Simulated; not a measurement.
Li2Se:

```xyz
3
Lattice="0.0000 3.0025 3.0025 3.0025 0.0000 3.0025 3.0025 3.0025 0.0000" Properties=species:S:1:pos:R:3 pbc="T T T"
Se    0.0000    0.0000    0.0000
Li    4.5038    4.5038    4.5038
Li    1.5012    1.5012    1.5012
```

Base run:

| Quantity | Value |
| --- | --- |
| Program | unnamed code |
| Functional | r2SCAN |
| Potentials or basis | all-electron LAPW, scalar-relativistic |
| Cutoff | 150 eV |
| Density cutoff | 602 eV |
| Basis error allowed | 0.002 eV/atom |
| k mesh | 8 × 8 × 8 |
| Occupations | fermi-dirac, width 0.05 eV |
| Spin | no spin polarisation |

Its results: band gap on the k mesh 3.49 eV, indirect (least direct gap 4.06 eV); pressure -0.3 GPa.

Q: The run is repeated on the same cell with these changes: functional from r2SCAN to PBEsol. What comes out?

A: Band gap on the k mesh 2.84 eV, indirect (least direct gap 3.23 eV); pressure -1.0 GPa.

r2SCAN gives the wider gap, since meta-GGAs in the generalised Kohn-Sham scheme recover part of the derivative discontinuity.

Not every run made on this cell is shown here.

Wall-clock times with 3 atoms in the input: PBEsol band structure, 2.8 s; r2SCAN band structure, 3.6 s. They ran on 2 threads of Intel Xeon Platinum 8375C (Ice Lake). This isn't a like-for-like benchmark. The hosts were shared with other jobs. The program was a development build.
